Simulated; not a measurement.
**NbSiAs: further runs on the relaxed cell**

The task here is to estimate one member of a computed series from the others.

Method: DFT PBEsol, scalar-relativistic, plane waves, PAW.

1 further run of the same task is left out (set aside as unsound or not needed).

**The system as given**

It takes space group P4/nmm (No. 129, tetragonal). Conventional cell: a = 3.476 Å, b = 3.476 Å, c = 7.872 Å, α = 90.00°, β = 90.00°, γ = 90.00°. Nb (site symmetry 4mm) has 4 Si at 2.65 Å and 5 As at 2.68 to 2.80 Å as nearest neighbours. Si (site symmetry -4m2) has 4 Si at 2.46 Å and 4 Nb at 2.65 Å as nearest neighbours. As (site symmetry 4mm) is surrounded by 5 Nb at 2.68 to 2.80 Å.

As a file:

```cif
data_structure
_symmetry_space_group_name_H-M 'P4/nmm:1'
_symmetry_Int_Tables_number 129
_cell_length_a 3.4758
_cell_length_b 3.4758
_cell_length_c 7.8721
_cell_angle_alpha 90.000
_cell_angle_beta 90.000
_cell_angle_gamma 90.000
_cell_volume 95.11
loop_
_atom_site_label
_atom_site_type_symbol
_atom_site_symmetry_multiplicity
_atom_site_Wyckoff_symbol
_atom_site_fract_x
_atom_site_fract_y
_atom_site_fract_z
_atom_site_occupancy
Nb1 Nb 2 c 0.50000 0.00000 0.25463 1
Si1 Si 2 a 0.00000 0.00000 0.00000 1
As1 As 2 c 0.50000 0.00000 0.61093 1
```

It is the result of an earlier relaxation at this level (volume 15.85 Å³/atom; gap on the mesh: none (metal)).

Set-up of the first run:

input.yaml reads:

```yaml
crystal:
  lattice:
    - [3.4758124704, 0.0, 0.0]
    - [0.0, 3.4758124704, 0.0]
    - [0.0, 0.0, 7.8721341848]
  atoms:
    - { symbol: Nb, position: [0.5, 0.0, 0.2546312671] }
    - { symbol: Nb, position: [0.0, 0.5, 0.7453687329] }
    - { symbol: Si, position: [0.0, 0.0, 0.0] }
    - { symbol: Si, position: [0.5, 0.5, 0.0] }
    - { symbol: As, position: [0.5, 0.0, 0.61092658] }
    - { symbol: As, position: [0.0, 0.5, 0.38907342] }
basis:
  ecutwfc: 420
kpoints:
  mp_grid: { grid: [10, 10, 6] }
  band_path:
    path:
      - [[0.0, 0.0, 0.0], [0.0, 0.5, 0.0], [0.5, 0.5, 0.0], [0.0, 0.0, 0.0], [0.0, 0.0, 0.5], [0.0, 0.5, 0.5], [0.5, 0.5, 0.5], [0.0, 0.0, 0.5]]
      - [[0.0, 0.5, 0.0], [0.0, 0.5, 0.5]]
      - [[0.5, 0.5, 0.0], [0.5, 0.5, 0.5]]
    npoints: 14
hamiltonian:
  xc: pbesol
scf:
  occupations: { method: gaussian, width: 0.1 }
  n_extra_bands: 15
output:
  forces: true
  stress: true
  eigenvalues: true
  populations: true
  dos: { projected: true, de: 0.02, nscf_kmesh: { grid: [15, 15, 9] } }
  bader: true
  write_density: true
  write_potential: true
  elf: true
  volumetric_format: npy
```

The run is started by

```bash
$ dft run input.yaml --threads 1 --pin off --max-ram 2560MiB --backend cpu --events-out ev --progress --plain --runs-dir out
```

Steps of the session up to this table: Bands, states and charges; Point at V/V0 = 0.97; Volume × 1.03; Point at V/V0 = 0.94; Point at V/V0 = 1.06.

One of the session's tables, all rows but one given; the rest of the session is left out.

It belongs to the step «Fit of the equation of state». 

```
volume (Å³/atom)  energy above the lowest point (meV/atom)  pressure (GPa)
          14.900                                      33.1           11.78
          15.375                                       7.8            5.41
          15.851                                       0.0            0.00
          16.326                                         ?               ?
          16.802                                      26.6           -8.48
```

Q: Estimate the row for volume (Å³/atom) = 16.326 from the others.

Worked estimate for «energy above the lowest point (meV/atom)». A straight line through the neighbours (15.851, 0.0) and (16.802, 26.6) gives 0.0 + (26.6 − 0.0) × (16.326 − 15.851) / (16.802 − 15.851) = 13.3; a parabola fitted to 3 rows on both sides gives 6.3.

The run gave: energy above the lowest point (meV/atom): 7.0; pressure (GPa): -4.60. In «energy above the lowest point (meV/atom)» the line misses by +6.3 and the parabola by -0.7.

Wall-clock times with 6 atoms in the input, where recorded: PBEsol fixed-volume relaxation (4 runs), 53 to 62 s each; PBEsol cell relaxation, 78 s; PBEsol single point, 84 s. They ran on one thread of Arm Neoverse V2. Each time covers all that its run computed. The hosts were shared, so the times are rough. The program was a development build.
